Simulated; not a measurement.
# TiAl: candidate structures

Which of 2 starting structures gives the lowest energy for TiAl? Each is relaxed alike.

Computed with an electronic-structure code (DFT r2SCAN, scalar-relativistic, plane waves, PAW, unless a step's input says otherwise).

1 further run of the same task is left out (it didn't finish).

## Step 1: The structure to begin with

It takes space group P4/mmm (No. 123, tetragonal). Conventional cell: a = 2.811 Å, b = 2.811 Å, c = 4.066 Å, α = 90.00°, β = 90.00°, γ = 90.00°. Ti (site symmetry 4/mmm) has 4 Ti at 2.81 Å and 8 Al at 2.84 Å as nearest neighbours. Al (site symmetry 4/mmm) has 4 Al at 2.81 Å and 8 Ti at 2.84 Å as nearest neighbours.

As a file:

```
Ti Al
1.0
     2.81075    0.00000    0.00000
     0.00000    2.81075    0.00000
     0.00000    0.00000    4.06642
Ti Al
1 1
Cartesian
  1.4054 1.4054 2.0332
  0.0000 0.0000 0.0000
```

This is candidate A: structure listed in a database for this formula (P4/mmm, No. 123).

## Step 2: Probe: one point at the start (candidate A)

input.yaml

```yaml
crystal:
  lattice:
    - [2.81075181, 0.0, 0.0]
    - [0.0, 2.81075181, 0.0]
    - [0.0, 0.0, 4.06642192]
  atoms:
    - { symbol: Ti, position: [0.5, 0.5, 0.5] }
    - { symbol: Al, position: [0.0, 0.0, 0.0] }
basis:
  ecutwfc: 500
kpoints:
  mp_grid: { grid: [6, 6, 4] }
hamiltonian:
  xc: r2scan
scf:
  occupations: { method: gaussian, width: 0.1 }
  lower_state_search: "off"
output:
  forces: true
  stress: true
  eigenvalues: true
```

Command:

```bash
$ dft run input.yaml --threads 1 --pin off --max-ram 2560MiB --backend cpu --events-out ev --progress --plain --runs-dir out
```

Output, cut to the lines that bear on the results:

```text
[...]
SCF converged after 7 iterations
Free energy (F): -3045.689129 eV
[...]
E sigma→0 (E₀):  -3045.684946 eV
Entropy (-TS):   -0.008366 eV (-4.183 meV/atom)
Fermi energy:    11.161407 eV
[...]
--- Forces (eV/Å), atoms counted from 1 ---
  atom   1  Ti     0.00000000    -0.00000000     0.00000000
  atom   2  Al     0.00000000     0.00000000     0.00000000
[...]
--- Stress (GPa, compression-positive) ---
        0.268960       0.000000       0.000000
        0.000000       0.268960       0.000000
        0.000000       0.000000      -0.457245
  P = ⅓ Tr σ = 0.0269 GPa (0.269 kbar)
--- Band table (eV; the first three rows and the last of 30) ---
  k-point 0: bands = ["-47.9351", "-23.2883", "-22.8039", "-22.8039", "1.4772", "9.0831", "10.1024", "10.5812", "13.4372", "13.4372", "14.7583", "17.6649"]
[...]
```

It took 3.6 s on 1 thread of Intel Xeon Platinum 8259CL at 2.50GHz (Skylake/Cascade Lake), shared host; peak memory 0.4 GiB.

The probe gives pressure 0.0 GPa, largest force 0.00 eV/Å, gap on this mesh none (metal). The gap decides the next run's mesh: 20×20×14 points.

## Step 3: Full relaxation (candidate A)

Edit input.yaml of step 2 so:

```diff
@@ -11,3 +11,3 @@
 kpoints:
-  mp_grid: { grid: [6, 6, 4] }
+  mp_grid: { grid: [20, 20, 14] }
 hamiltonian:
@@ -16,3 +16,2 @@
   occupations: { method: gaussian, width: 0.1 }
-  lower_state_search: "off"
 output:
@@ -21 +20,6 @@
   eigenvalues: true
+relax:
+  adjacent_minimum: "off"
+  f_tol: 0.01
+  max_steps: 80
+  cell: { stress_tol: 0.05 }
```

Command:

```bash
$ dft run input.yaml --threads 1 --pin off --max-ram 2560MiB --backend cpu --events-out ev --progress --plain --runs-dir out
```

Output, cut to the lines that bear on the results:

```text
Warning: RAYON_NUM_THREADS=1 ignored (pool sized by the plan → 1); use --threads N
[...]
Pseudopotentials: kind: paw
Pseudopotential: Ti, paw, valence charge 12, recommended cutoff 500 eV (meta_gga), Ti.paw
Pseudopotential: Al, paw, valence charge 3, recommended cutoff 500 eV (meta_gga), Al.paw
Functional definition: r2SCAN
[...]
Crystal: 2 atoms, lattice volume = 32.126 Å³
Basis set: ecut = 500 eV, 815 PW (Γ), exchange–correlation on 96×96×120 points (64 copies of the dense FFT grid, shifted against one another)
Bands: 12, of which v1, the nominal top of the filled ones, is band 8 counted from 1 (7 counted from 0)
Symmetry: 16 space group operations
Space group: P4/mmm (ITA 123), of the structure as read, at distance tolerance 3.2e-5 Å
k-points: 528 of 5600
[...]
Fermi energy:    11.118551 eV
[...]
--- Forces (eV/Å), atoms counted from 1 ---
  atom   1  Ti     0.00000000     0.00000000     0.00000000
  atom   2  Al    -0.00000000     0.00000000     0.00000000
[...]
--- Stress (GPa, compression-positive) ---
        0.040884       0.000000       0.000000
        0.000000       0.040884       0.000000
        0.000000       0.000000       0.039446
  P = ⅓ Tr σ = 0.0404 GPa (0.404 kbar)
--- Band table (eV; the first three rows and the last of 528) ---
  k-point 0: bands = ["-47.8467", "-23.2042", "-22.7182", "-22.7182", "1.4710", "9.1273", "10.1466", "10.6056", "13.5078", "13.5078", "14.8487", "17.7284"]
[...]
--- Relaxed structure (2 steps of the walk, 2 accepted, 1 SCFs on fresh bases) ---
  F+E_penalty+E_count = -3045.68995237 eV   max|allowed force component| = 1.596e-29 eV/Å   (the final SCF, on the basis selected at the relaxed cell)
  cell:  # Å, volume = 32.1004 Å³
    - [2.8111912567266293, 0.0, 0.0]
    - [0.0, 2.8111912567266293, 0.0]
    - [0.0, 0.0, 4.061909077380491]
  atoms:
    - { symbol: Ti, position: [0.5, 0.5, 0.5] }
    - { symbol: Al, position: [0.0, 0.0, 0.0] }
```

Run time: 95 s. Hardware: 1 thread of Intel Xeon Platinum 8259CL at 2.50GHz (Skylake/Cascade Lake), shared host; peak memory 0.69 GiB.

Relaxation path:

| step | E - E(step 1) (eV/cell) | largest force component (eV/Å) | pressure (GPa) | volume (Å³) |
| --- | --- | --- | --- | --- |
| 1 | 0.0000 | 0.0000 | -0.06 | 32.13 |
| 2 | 0.0000 | 0.0000 | 0.04 | 32.10 |
| 3 | 0.0000 | 0.0000 | 0.04 | 32.10 |

Step 1 is the start. Step 3 repeats the geometry before it on a plane-wave basis chosen anew for that cell, so its energy need not be comparable with the rows above.

|  | before | after | change |
| --- | --- | --- | --- |
| a (Å) | 2.811 | 2.811 | 0.0 % |
| b (Å) | 2.811 | 2.811 | 0.0 % |
| c (Å) | 4.066 | 4.062 | -0.1 % |
| volume (Å³/atom) | 16.06 | 16.05 | -0.1 % |
| shortest distance (Å) | 2.811 | 2.811 | 0.0 % |
| space group (0.01 Å) | P4/mmm | P4/mmm | same |

Forces and stress were held to the start's 16 operations: a distortion of lower symmetry was not tested.

## Step 4: Candidate B: structure listed in a database for this formula (Pm-3m, No. 221)

It takes space group Pm-3m (No. 221, cubic). Conventional cell: a = 3.179 Å, b = 3.179 Å, c = 3.179 Å, α = 90.00°, β = 90.00°, γ = 90.00°. Ti (site symmetry m-3m) has 8 Al at 2.75 Å as nearest neighbours. Al (site symmetry m-3m) has 8 Ti at 2.75 Å as nearest neighbours.

```
CELL_PARAMETERS angstrom
3.17906 0.00000 0.00000
0.00000 3.17906 0.00000
0.00000 0.00000 3.17906
ATOMIC_POSITIONS crystal
Ti 0.00000 0.00000 0.00000
Al 0.50000 0.50000 0.50000
```

## Step 5: Quick check of gap, pressure and forces (candidate B)

input.yaml

```yaml
crystal:
  lattice:
    - [3.179064, 0.0, 0.0]
    - [0.0, 3.179064, 0.0]
    - [0.0, 0.0, 3.179064]
  atoms:
    - { symbol: Ti, position: [0.0, 0.0, 0.0] }
    - { symbol: Al, position: [0.5, 0.5, 0.5] }
basis:
  ecutwfc: 500
kpoints:
  mp_grid: { grid: [6, 6, 6] }
hamiltonian:
  xc: r2scan
scf:
  occupations: { method: gaussian, width: 0.1 }
  lower_state_search: "off"
output:
  forces: true
  stress: true
  eigenvalues: true
```

Command:

```bash
$ dft run input.yaml --threads 1 --pin off --max-ram 2560MiB --backend cpu --events-out ev --progress --plain --runs-dir out
```

Output, cut to the lines that bear on the results:

```text
[...]
SCF converged after 6 iterations
Free energy (F): -3045.412822 eV
[...]
E sigma→0 (E₀):  -3045.408260 eV
Entropy (-TS):   -0.009124 eV (-4.562 meV/atom)
Fermi energy:    11.544976 eV
[...]
--- Forces (eV/Å), atoms counted from 1 ---
  atom   1  Ti    -0.00000000     0.00000000     0.00000000
  atom   2  Al     0.00000000     0.00000000     0.00000000
[...]
--- Stress (GPa, compression-positive) ---
       -1.025384       0.000000       0.000000
        0.000000      -1.025384       0.000000
        0.000000       0.000000      -1.025384
  P = ⅓ Tr σ = -1.0254 GPa (-10.254 kbar)
--- Band table (eV; the first three rows and the last of 20) ---
  k-point 0: bands = ["-47.7890", "-22.9309", "-22.9309", "-22.9309", "1.6221", "9.8860", "9.8860", "13.5541", "13.5541", "13.5541", "16.1281", "16.1281"]
[...]
```

Run time: 2.3 s. Hardware: 1 thread of Intel Xeon Platinum 8259CL at 2.50GHz (Skylake/Cascade Lake), shared host; peak memory 0.4 GiB.

Read-out: pressure -1.0 GPa, largest force 0.00 eV/Å, gap on this mesh none (metal). The gap decides the next run's mesh: 18×18×18 points.

## Step 6: Full relaxation (candidate B)

Edit input.yaml of step 5 so:

```diff
@@ -11,3 +11,3 @@
 kpoints:
-  mp_grid: { grid: [6, 6, 6] }
+  mp_grid: { grid: [18, 18, 18] }
 hamiltonian:
@@ -16,3 +16,2 @@
   occupations: { method: gaussian, width: 0.1 }
-  lower_state_search: "off"
 output:
@@ -21 +20,6 @@
   eigenvalues: true
+relax:
+  adjacent_minimum: "off"
+  f_tol: 0.01
+  max_steps: 80
+  cell: { stress_tol: 0.05 }
```

Command:

```bash
$ dft run input.yaml --threads 1 --pin off --max-ram 2560MiB --backend cpu --events-out ev --progress --plain --runs-dir out
```

Output, cut to the lines that bear on the results:

```text
Warning: RAYON_NUM_THREADS=1 ignored (pool sized by the plan → 1); use --threads N
[...]
[... 4 set-up lines as earlier in the session ...]
[...]
Crystal: 2 atoms, lattice volume = 32.129 Å³
Basis set: ecut = 500 eV, 799 PW (Γ), exchange–correlation on 96×96×96 points (64 copies of the dense FFT grid, shifted against one another)
Bands: 12, of which v1, the nominal top of the filled ones, is band 8 counted from 1 (7 counted from 0)
Symmetry: 48 space group operations
Space group: Pm-3m (ITA 221), of the structure as read, at distance tolerance 3.2e-5 Å
k-points: 220 of 5832
[...]
--- Stress (GPa, compression-positive) ---
       -0.007036      -0.000000      -0.000000
       -0.000000      -0.007036      -0.000000
       -0.000000      -0.000000      -0.007036
  P = ⅓ Tr σ = -0.0070 GPa (-0.070 kbar)
--- Band table (eV; the first three rows and the last of 220) ---
  k-point 0: bands = ["-47.6860", "-22.8272", "-22.8272", "-22.8272", "1.6861", "9.9614", "9.9614", "13.6594", "13.6594", "13.6594", "16.2621", "16.2621"]
[...]
--- Relaxed structure (3 steps of the walk, 3 accepted, 1 SCFs on fresh bases) ---
  F+E_penalty+E_count = -3045.41115155 eV   max|allowed force component| = 8.217e-32 eV/Å   (the final SCF, on the basis selected at the relaxed cell)
  cell:  # Å, volume = 31.8978 Å³
    - [3.1714183435906054, 9.62964972193618e-35, -9.62964972193618e-35]
    - [1.6049416203226964e-34, 3.1714183435906054, -1.6049416203226965e-35]
    - [9.62964972193618e-35, -1.6049416203226965e-35, 3.1714183435906054]
  atoms:
    - { symbol: Ti, position: [5.048472192829981e-36, 3.4708246325706186e-36, 3.786354144622495e-36] }
    - { symbol: Al, position: [0.5, 0.5, 0.5] }
```

It took 50 s on 1 thread of Intel Xeon Platinum 8259CL at 2.50GHz (Skylake/Cascade Lake), shared host; peak memory 0.53 GiB.

Step by step:

| step | E - E(step 1) (eV/cell) | largest force component (eV/Å) | pressure (GPa) | volume (Å³) |
| --- | --- | --- | --- | --- |
| 1 | 0.0000 | 0.0000 | -0.86 | 32.13 |
| 2 | -0.0005 | 0.0000 | 0.50 | 31.76 |
| 3 | -0.0007 | 0.0000 | -0.01 | 31.90 |
| 4 | -0.0006 | 0.0000 | -0.01 | 31.90 |

Step 1 is the start. Step 4 repeats the geometry before it on a plane-wave basis chosen anew for that cell, so its energy need not be comparable with the rows above.

|  | before | after | change |
| --- | --- | --- | --- |
| a (Å) | 3.179 | 3.171 | -0.2 % |
| b (Å) | 3.179 | 3.171 | -0.2 % |
| c (Å) | 3.179 | 3.171 | -0.2 % |
| volume (Å³/atom) | 16.06 | 15.95 | -0.7 % |
| shortest distance (Å) | 2.753 | 2.747 | -0.2 % |
| space group (0.01 Å) | Pm-3m | Pm-3m | same |

Forces and stress were held to the start's 48 operations: a distortion of lower symmetry was not tested.

## Step 7: Changing settings: basis.precision f64, hubbard.sites [{species: Ti, l: d, u_eff: 4.0}], hubbard.double_counting fll, eigensolver.kind davidson

Edit input.yaml of step 6 so:

```diff
@@ -10,2 +10,3 @@
   ecutwfc: 500
+  precision: f64
 kpoints:
@@ -14,8 +15,10 @@
   xc: r2scan
+  hubbard: { sites: [{ species: Ti, l: d, u_eff: 4.0 }], double_counting: fll }
 scf:
   occupations: { method: gaussian, width: 0.1 }
+  eigensolver: { kind: davidson }
 output:
   forces: true
+  eigenvalues: true
   stress: true
-  eigenvalues: true
 relax:
```

Command:

```bash
$ dft run input.yaml --threads 1 --pin off --max-ram 2560MiB --backend cpu --events-out ev --progress --plain --runs-dir out
```

Output, cut to the lines that bear on the results:

```text
Warning: RAYON_NUM_THREADS=1 ignored (pool sized by the plan → 1); use --threads N
Ti: projections on atomic orbitals take those of the free atom [Ne] 3s2 3p6 3d2 4s2, of charge +0.00 (hamiltonian.pseudopotentials.projection_atoms); the dataset's partial waves leave at most 4.1e-7 of an orbital's norm unspanned inside its sphere
Al: projections on atomic orbitals take those of the free atom [Ne] 3s2 3p1, of charge +0.00 (hamiltonian.pseudopotentials.projection_atoms); the dataset's partial waves leave at most 3.3e-8 of an orbital's norm unspanned inside its sphere
[...]
[... 4 set-up lines as earlier in the session ...]
[...]
        0.008506      -0.000000      -0.000000
       -0.000000       0.008506       0.000000
       -0.000000       0.000000       0.008506
  P = ⅓ Tr σ = 0.0085 GPa (0.085 kbar)
--- Band table (eV; the first three rows and the last of 220) ---
  k-point 0: bands = ["-48.6061", "-23.7311", "-23.7311", "-23.7311", "1.3538", "9.3240", "9.3240", "14.2393", "14.2393", "14.2393", "15.5534", "15.5534"]
[...]
Occupation matrices written to <dir>
--- Relaxed structure (4 steps of the walk, 4 accepted, 1 SCFs on fresh bases) ---
  F+E_penalty+E_count = -3041.58285825 eV   max|allowed force component| = 1.643e-31 eV/Å   (the final SCF, on the basis selected at the relaxed cell)
  cell:  # Å, volume = 33.2124 Å³
    - [3.2143997115647296, 1.2839532962581572e-34, 2.5679065925163143e-34]
    - [2.5679065925163143e-34, 3.2143997115647296, 0.0]
    - [3.209883240645393e-34, 0.0, 3.2143997115647296]
  atoms:
    - { symbol: Ti, position: [-8.077555508527956e-35, -3.786354144623229e-36, 1.5145416578490156e-35] }
    - { symbol: Al, position: [0.49999999999999994, 0.49999999999999994, 0.49999999999999994] }
```

Run time: 1.9 min. Hardware: 1 thread of Intel Xeon Platinum 8259CL at 2.50GHz (Skylake/Cascade Lake), shared host; peak memory 0.57 GiB.

| run | ending | energy change | pressure (GPa) | gap (eV) | force (eV/Å) | cycles | time |
| --- | --- | --- | --- | --- | --- | --- | --- |
| step 6 | converged | 0 | 0.0 | 0.00 | 0.00 | - | 50 s |
| variant | converged | +1.91 eV/atom (U changed: no physical gain or loss) | 0.0 | 0.00 | 0.00 | - | 1.9 min |

Changing the arithmetic precision, Hubbard U and solver moves the energy by +1.91 eV/atom, and the final volume goes from 31.90 to 33.21 Å³. The U term adds an energy of its own, so the shift says nothing about which run is better. Cost: 1.9 min against 50 s.

## Step 8: Ranking

Formation energies count from the elements, computed with the same settings in runs not shown here.

```
candidate                                                              start  space group at the end  atoms  volume (Å³/atom)  energy above the lowest (meV/atom)  gap on the mesh (eV)  formation energy (eV/atom)
        A  structure listed in a database for this formula (P4/mmm, No. 123)                  P4/mmm      2             16.05                                 0.0                  0.00                      -0.452
        B   structure listed in a database for this formula (Pm-3m, No. 221)                   Pm-3m      2             15.95                               140.0                  0.00                      -0.312
```

**Reading.** The lowest is A, in P4/mmm; B follows 140 meV/atom higher. Other structures, not tried here, may lie lower. With -0.45 eV/atom the lowest lies under the elements, which doesn't yet make it stable against other compounds of them.
